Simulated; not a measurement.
The system is HfTaCN.

```xyz
4
Lattice="1.5970 0.9220 5.2387 -1.5970 0.9220 5.2387 0.0000 -1.8440 5.2387" Properties=species:S:1:pos:R:3 pbc="T T T"
Ta    0.0000    0.0000    3.9865
Hf    0.0000    0.0000   11.7411
N     0.0000    0.0000    7.8853
C     0.0000    0.0000   15.6771
```

The cell comes from a database or a generator and needn't be the stable form of this composition.

Base run:

- Program: an electronic-structure code
- Functional: r2SCAN
- Potentials or basis: all-electron LAPW, scalar-relativistic
- Cutoff: 308 eV (chosen from the basis error)
- Basis error allowed: 0.002 eV/atom
- k mesh: 10 × 10 × 10
- Occupations: fermi-dirac, width 0.05 eV
- Spin: no spin polarisation

Its results: pressure -3.6 GPa; largest force 0.058 eV/Å.

The run is repeated on the same cell with these changes: functional from r2SCAN to LDA. What comes out?

Pressure -14.0 GPa; largest force 0.139 eV/Å.

Wall times with 4 atoms in the input: LDA band structure, 1.9 min; r2SCAN band structure, 1.9 min. They ran on 2 threads of Arm Neoverse V2. Each time covers all that its run computed. The hosts were shared, so the times are rough. The program was a development build.
